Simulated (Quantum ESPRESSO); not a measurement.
Set up this calculation in Quantum ESPRESSO 7.5, as the native input.

```yaml
Task: single point
Functional: vdW-DF-cx
Potentials_or_basis: PseudoDojo 0.5 SR PBE stringent
Cutoff: 1551 eV
Density_cutoff: 6204 eV
k_mesh: 6 × 7 × 4
Occupations: cold, width 0.2 eV
Spin: no spin polarisation
Mixing_beta: 0.5
Most_SCF_iterations: 120
SCF_threshold: 8e-10 Ry
```

Crystal: InGaN2.

```
CELL_PARAMETERS angstrom
3.25084 0.24884 -0.29040
-1.40992 2.67491 0.18672
-0.47428 0.07830 6.06663
ATOMIC_POSITIONS crystal
In 0.00335 0.00113 0.00282
Ga 0.66875 0.33496 0.49634
N 0.66415 0.33124 0.14360
N 0.99708 0.99933 0.59884
```

The cell comes from a database or a generator and needn't be the stable form of this composition.

These files were run (other wordings do the same):

pw.in

```
&CONTROL
  calculation = 'scf'
  prefix = 'pwscf'
  outdir = './tmp'
  pseudo_dir = './pseudo'
  tprnfor = .true.
  tstress = .true.
  disk_io = 'nowf'
/
&SYSTEM
  ibrav = 0
  nat = 4
  ntyp = 3
  ecutwfc = 114
  nbnd = 36
  input_dft = 'vdw-df-cx'
  occupations = 'smearing'
  smearing = 'mv'
  degauss = 0.01469973
/
&ELECTRONS
  conv_thr = 8d-10
  electron_maxstep = 120
  mixing_beta = 0.5
/
ATOMIC_SPECIES
In   114.8180 In.upf
Ga    69.7230 Ga.upf
N     14.0070 N.upf
CELL_PARAMETERS angstrom
   3.2508381000    0.2488407600   -0.2904025000
  -1.4099166300    2.6749120800    0.1867241500
  -0.4742764400    0.0783047700    6.0666290200
ATOMIC_POSITIONS angstrom
In     0.0079597041    0.0040899649    0.0163281939
Ga     1.4663336566    1.1012611270    2.8794591171
N      1.6239101704    1.0625598203    0.7401501578
N      1.5483631916    2.9681274365    3.5299841967
K_POINTS automatic
6 7 4 0 0 0
```

Potentials or basis: PseudoDojo 0.5 SR PBE stringent.

The run is started by

```sh
$ OMP_NUM_THREADS=1 pw.x -in pw.in > pw.out
```

Results of the run:

| Quantity | Value |
| --- | --- |
| Pressure | 5.8 GPa |
| Largest force | 3.375 eV/Å |
| Band gap on the k mesh | 0.11 eV, indirect (least direct gap 0.70 eV) |

Caveat: the potentials were made for another functional, which shifts forces and pressure; this smearing can shift energies of a crystal with a gap; spin-orbit coupling is left out, which moves the levels of the heavy elements; an odd mesh through Γ misses points on the zone boundary, where band edges often lie.

Wall time 4.1 min on 1 thread of Intel(R) Xeon(R) 6975P-C (Granite Rapids) (shared host), peak memory 0.53 GiB.
